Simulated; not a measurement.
## AlRh: the effect of functional

AlRh:

```
Rh Al
1.0
     2.97732    0.00000    0.00000
     0.00000    2.97732    0.00000
     0.00000    0.00000    2.97732
Rh Al
1 1
Direct
  0.50000 0.50000 0.50000
  0.00000 0.00000 0.00000
```

The cell comes from a database or a generator and needn't be the stable form of this composition.

Alike in all runs:

- Program: an electronic-structure code
- Task: band structure
- Potentials or basis: built-in PAW
- k mesh: 9 × 9 × 9
- Occupations: fermi-dirac, width 0.05 eV
- Spin: no spin polarisation

| functional | cutoff | pressure (GPa) |
| --- | --- | --- |
| LDA | 420 eV (not typed: the program's choice for these potentials) | -6.2 |
| PBE | 420 eV (not typed: the program's choice for these potentials) | 4.8 |
| PBEsol | 420 eV (not typed: the program's choice for these potentials) | -1.2 |
| RPBE | 420 eV (not typed: the program's choice for these potentials) | ? |
| revPBE | 420 eV (not typed: the program's choice for these potentials) | 7.6 |
| BLYP | 420 eV (not typed: the program's choice for these potentials) | 11.6 |
| r2SCAN | 500 eV (not typed: the program's choice for these potentials) | 0.0 |

Q: What does the run with functional RPBE give?

A: Pressure 8.5 GPa.

Caveats: the PAW data sets come from PBE, with cores solved anew for the run's functional, which leaves a small shift of forces and pressure (some runs).

Wall time of the runs with 2 atoms in the input: PBE band structure, 0.85 s; LDA band structure, 0.88 s; BLYP band structure, 0.92 s; revPBE band structure, 0.95 s; PBEsol band structure, 0.96 s; RPBE band structure, 1.1 s; r2SCAN band structure, 2 s. They ran on 2 threads of Arm Neoverse V2. The times give a sense of scale, and aren't a controlled comparison. The hosts were shared with other jobs. The program was a development build.
